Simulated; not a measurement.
Crystal: CrN.

```
Cr N
1.0
     0.00000    2.19986    2.19986
     2.19986    0.00000    2.19986
     2.19986    2.19986    0.00000
Cr N
1 1
Direct
  0.75000 0.75000 0.75000
  0.00000 0.00000 0.00000
```

The cell comes from a database or a generator and needn't be the stable form of this composition.

Base run:

| Property | Result |
| --- | --- |
| Program | unnamed code |
| Functional | PBE |
| Potentials or basis | built-in PAW |
| Cutoff | 420 eV (not typed: the program's choice for these potentials) |
| k mesh | 9 × 9 × 9 |
| Occupations | fermi-dirac, width 0.05 eV |
| Spin | collinear spin, ferromagnetic start |
| Starting moments | [4.5, 0.0] μB |
| Fixed moment | 4.5 μB |

Its results: pressure 55.1 GPa; site moments Cr +2.72; N +0.59 μB.

Q: The run is repeated on the same cell with these changes: fixed moment from 4.5 μB to 2.2 μB; moments at the start from [4.5, 0.0] to [2.2, 0.0]. What comes out?

A: Pressure 2.0 GPa; site moments Cr +1.78; N -0.07 μB.

Caveats: the total moment is fixed, so each spin has its own Fermi level; a cell with one magnetic atom can't hold antiferromagnetic order, which such compounds often take; the thresholds are loose for stress; the pressure on the cell as given is tens of GPa (some runs).

Time and hardware: two timed runs behind this (PBE single point; inputs of 2 atoms) took 1.5 s of wall time each, on 2 threads of Arm Neoverse V2. Launch command: `dft run input.yaml --threads 2 --pin off --max-ram 5632MiB --backend cpu --events-out ev --progress --plain --runs-dir out`. The hosts were shared, and the program was a development build.
